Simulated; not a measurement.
Input for the program (plane-wave DFT), Zr₃Al:

```yaml
crystal:
  lattice:
    - [4.3917, 0.0, 0.0]
    - [0.0, 4.3917, 0.0]
    - [0.0, 0.0, 4.3917]
  atoms:
    - { symbol: Zr, position: [0.0, 0.5, 0.5] }
    - { symbol: Zr, position: [0.5, 0.0, 0.5] }
    - { symbol: Zr, position: [0.5, 0.5, 0.0] }
    - { symbol: Al, position: [0.0, 0.0, 0.0] }
basis:
  ecutwfc: 420
  xc_grid: 2
kpoints:
  mp_grid: { grid: [4, 4, 4] }
hamiltonian:
  xc: pbe
  hubbard: { sites: [{ species: Zr, l: d, u_eff: 3.1 }] }
scf:
  occupations: { method: gaussian, width: 0.1 }
  convergence: { dr2_threshold: "1e-10 eV" }
output:
  forces: true
  stress: true
  eigenvalues: true
```

Command:

```bash
dft run input.yaml --threads 1 --pin off --max-ram 1331MiB --backend cpu --events-out ev --progress --plain --runs-dir out
```

From the log (HF is the Harris–Foulkes energy, dr2 the density residual in eV):

```text
Zr: projections on atomic orbitals take those of the free atom [Ar 3d10] 4s2 4p6 4d2 5s2, of charge +0.00 (hamiltonian.pseudopotentials.projection_atoms); the dataset's partial waves leave at most 4.4e-6 of an orbital's norm unspanned inside its sphere
Al: projections on atomic orbitals take those of the free atom [Ne] 3s2 3p1, of charge +0.00 (hamiltonian.pseudopotentials.projection_atoms); the dataset's partial waves leave at most 3.3e-8 of an orbital's norm unspanned inside its sphere
Pseudopotential: Zr, paw, valence charge 12, recommended cutoff 420 eV (normal)
Pseudopotential: Al, paw, valence charge 3, recommended cutoff 420 eV (normal)
Crystal: 4 atoms, lattice volume = 84.703 Å³
Basis set: ecut = 420 eV, 1647 PW (Γ), exchange–correlation on 60×60×60 points (8 copies of the dense FFT grid, shifted against one another)
Bands: 24, of which v1, the nominal top of the filled ones, is band 20 counted from 1 (19 counted from 0)
Symmetry: 48 space group operations
Space group: Pm-3m (ITA 221), of the structure as read, at distance tolerance 4.4e-5 Å
k-points: 10 of 64
Initial density: superposition of atomic densities
SCF iter   1: HF=-13079.999788 eV  Δρ=3.37e-2  dr2=1.24e0
SCF iter   2: HF=-13080.220652 eV  Δρ=2.10e-2  dr2=4.86e-1
SCF iter   3: HF=-13080.313526 eV  Δρ=4.64e-3  dr2=4.22e-2
SCF iter   4: HF=-13080.302449 eV  Δρ=1.01e-3  dr2=1.38e-3
   ...
SCF iter   8: HF=-13080.302306 eV  Δρ=2.43e-6  dr2=5.88e-9
SCF iter   9: HF=-13080.302306 eV  Δρ=3.70e-7  dr2=1.49e-10
SCF iter  10: F=-13080.302306 eV  HF=-13080.302306 eV  Δρ=6.57e-8  dr2=3.25e-12
SCF 1 converged in 10 iterations: F = -13080.302306 eV  dr2 = 3.25e-12
SCF converged after 10 iterations
Free energy (F): -13080.302306 eV
E sigma→0 (E₀):  -13080.293803 eV
Entropy (-TS):   -0.017008 eV (-4.252 meV/atom)
Fermi energy:    13.178735 eV
--- Forces (eV/Å), atoms counted from 1 ---
  atom   1  Zr     0.00000000     0.00000000     0.00000000
  atom   2  Zr     0.00000000    -0.00000000     0.00000000
  atom   3  Zr     0.00000000     0.00000000    -0.00000000
  atom   4  Al    -0.00000000    -0.00000000     0.00000000
--- Stress (GPa, compression-positive) ---
        4.135055       0.000000       0.000000
        0.000000       4.135055       0.000000
        0.000000       0.000000       4.135055
  P = ⅓ Tr σ = 4.1351 GPa (41.351 kbar)
```

These settings were drawn at random to show what each does; none of the numbers is a converged property of the crystal. Under a U the state reached may not be the lowest.

Timing: 4 timed runs behind this took 1.9 to 11 s of wall time each, on one thread (processor not recorded). Of these: PBE single point, 2 s; PBE+U single point, 3.5 s. This isn't a like-for-like benchmark. The program was a development build.
